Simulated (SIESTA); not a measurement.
# InTe (Fm-3m) in SIESTA: a series of runs, part 2 of 2

SIESTA 5.4.2. The steps go on from the part before.

## (4) Single point, PBE, 28.63 Å³/atom

InTe.fdf

```
SystemName                      InTe
SystemLabel                     InTe
NumberOfSpecies                 2
NumberOfAtoms                   2
%block ChemicalSpeciesLabel
  1  52 Te
  2  49 In
%endblock ChemicalSpeciesLabel

LatticeConstant                 1.0 Ang
%block LatticeVectors
     0.0000000000     3.0593282362     3.0593282362
     3.0593282362     0.0000000000     3.0593282362
     3.0593282362     3.0593282362     0.0000000000
%endblock LatticeVectors
AtomicCoordinatesFormat         Fractional
%block AtomicCoordinatesAndAtomicSpecies
     0.5000000000     0.5000000000     0.5000000000  1  Te
     0.0000000000     0.0000000000     0.0000000000  2  In
%endblock AtomicCoordinatesAndAtomicSpecies

%block kgrid.MonkhorstPack
    8   0   0  0.0
    0   8   0  0.0
    0   0   8  0.0
%endblock kgrid.MonkhorstPack
XC.Functional                   GGA
XC.Authors                      PBE
PAO.BasisSize                   TZDP
PAO.EnergyShift                 0.002 Ry
Mesh.Cutoff                     500 Ry
OccupationFunction              FD
ElectronicTemperature           0.05 eV
MaxSCFIterations                120
SCF.MustConverge                false
SCF.Mixer.Method                Pulay
SCF.Mixer.Weight                0.25
SCF.Mixer.History               8
SCF.DM.Tolerance                5.0e-05
SCF.H.Tolerance                 1.0e-03 eV
WriteForces                     true
Charge.Mulliken                 end
%block PAO.PolarizationScheme
  Te non-perturbative
  In non-perturbative
%endblock PAO.PolarizationScheme
%block PAO.Basis
  In 4
  n=5 0 3
    7.282 0.000 0.000
  n=5 1 3
    9.500 0.000 0.000
  n=4 2 1
    4.282
  n=5 2 2
    9.500 0.000
%endblock PAO.Basis
```

Started as:

```sh
$ siesta < InTe.fdf > InTe.out 2>&1
```

It converged, with:

| Quantity | Value |
| --- | --- |
| Free energy | -4661.6871 eV |
| Pressure | 4.9 GPa |
| Band gap on the k mesh | none (metal or under the smearing width) |

Caveat: semicore shells carry a single zeta, which can move pressures by several GPa and volumes by a few percent; the basis of atomic orbitals isn't converged, which shifts pressures, moduli and gaps.

## (5) Single point, PBE, 29.22 Å³/atom

Changes to InTe.fdf since step 4:

```diff
@@ -11,5 +11,5 @@
 %block LatticeVectors
-     0.0000000000     3.0593282362     3.0593282362
-     3.0593282362     0.0000000000     3.0593282362
-     3.0593282362     3.0593282362     0.0000000000
+     0.0000000000     3.0800000000     3.0800000000
+     3.0800000000     0.0000000000     3.0800000000
+     3.0800000000     3.0800000000     0.0000000000
 %endblock LatticeVectors
```

Started as:

```sh
$ siesta < InTe.fdf > InTe.out 2>&1
```

The run converged. Its results:

```
Free energy            : -4661.7185 eV
Pressure               : 3.7 GPa
Band gap on the k mesh : none (metal or under the smearing width)
```

Caveat: semicore shells carry a single zeta, which can move pressures by several GPa and volumes by a few percent; the basis of atomic orbitals isn't converged, which shifts pressures, moduli and gaps.

## (6) Single point, PBE, 29.80 Å³/atom

Changes to InTe.fdf since step 5:

```diff
@@ -11,5 +11,5 @@
 %block LatticeVectors
-     0.0000000000     3.0800000000     3.0800000000
-     3.0800000000     0.0000000000     3.0800000000
-     3.0800000000     3.0800000000     0.0000000000
+     0.0000000000     3.1003979454     3.1003979454
+     3.1003979454     0.0000000000     3.1003979454
+     3.1003979454     3.1003979454     0.0000000000
 %endblock LatticeVectors
```

Potentials or basis: PseudoDojo 0.4 standard (PBE files), TZDP (energy shift 0.002 Ry; radii capped at 9.5 bohr).

Started as:

```sh
$ siesta InTe.fdf > InTe.out 2>&1
```

Results (log left out):

* Free energy: -4661.7394 eV
* Pressure: 2.6 GPa
* Band gap on the k mesh: none (metal or under the smearing width)

Caveat: semicore shells carry a single zeta, which can move pressures by several GPa and volumes by a few percent; the basis of atomic orbitals isn't converged, which shifts pressures, moduli and gaps.

## (7) Single point, PBE, 30.39 Å³/atom

Changes to InTe.fdf since step 6:

```diff
@@ -11,5 +11,5 @@
 %block LatticeVectors
-     0.0000000000     3.1003979454     3.1003979454
-     3.1003979454     0.0000000000     3.1003979454
-     3.1003979454     3.1003979454     0.0000000000
+     0.0000000000     3.1205309638     3.1205309638
+     3.1205309638     0.0000000000     3.1205309638
+     3.1205309638     3.1205309638     0.0000000000
 %endblock LatticeVectors
```

Started as:

```sh
$ siesta InTe.fdf > InTe.out 2>&1
```

The run converged. Its results:

```yaml
Free_energy: -4661.7546 eV
Pressure: 1.6 GPa
Band_gap_on_the_k_mesh: none (metal or under the smearing width)
```

Caveat: semicore shells carry a single zeta, which can move pressures by several GPa and volumes by a few percent; the basis of atomic orbitals isn't converged, which shifts pressures, moduli and gaps.

## (8) Single point, PBE, 30.97 Å³/atom

Changes to InTe.fdf since step 7:

```diff
@@ -11,5 +11,5 @@
 %block LatticeVectors
-     0.0000000000     3.1205309638     3.1205309638
-     3.1205309638     0.0000000000     3.1205309638
-     3.1205309638     3.1205309638     0.0000000000
+     0.0000000000     3.1404074931     3.1404074931
+     3.1404074931     0.0000000000     3.1404074931
+     3.1404074931     3.1404074931     0.0000000000
 %endblock LatticeVectors
```

Started as:

```sh
$ siesta < InTe.fdf > InTe.out 2>&1
```

The run converged. Its results:

```yaml
Free_energy: -4661.7632 eV
Pressure: 0.7 GPa
Band_gap_on_the_k_mesh: none (metal or under the smearing width)
```

Caveat: semicore shells carry a single zeta, which can move pressures by several GPa and volumes by a few percent; the basis of atomic orbitals isn't converged, which shifts pressures, moduli and gaps.

## (9) Equation of state, PBE

Potentials or basis: PseudoDojo 0.4 standard (PBE files), TZDP (energy shift 0.002 Ry; radii capped at 9.5 bohr).

This step only gathers the single runs of the series.

What came out:

```
Equilibrium volume : 31.58 Å³/atom (rough: see the caveat)
Bulk modulus       : 36 GPa (rough)
```

Energy against volume, from the lowest point:
| volume (Å³/atom) | energy (meV/atom) |
| --- | --- |
| 27.465 | 84.04 |
| 28.049 | 58.50 |
| 28.634 | 38.05 |
| 29.218 | 22.32 |
| 29.802 | 11.87 |
| 30.387 | 4.27 |
| 30.971 | 0.00 |

Caveat: the minimum lies near or beyond the end of the volumes run; semicore shells carry a single zeta, which can move pressures by several GPa and volumes by a few percent; the basis of atomic orbitals isn't converged, which shifts pressures, moduli and gaps.
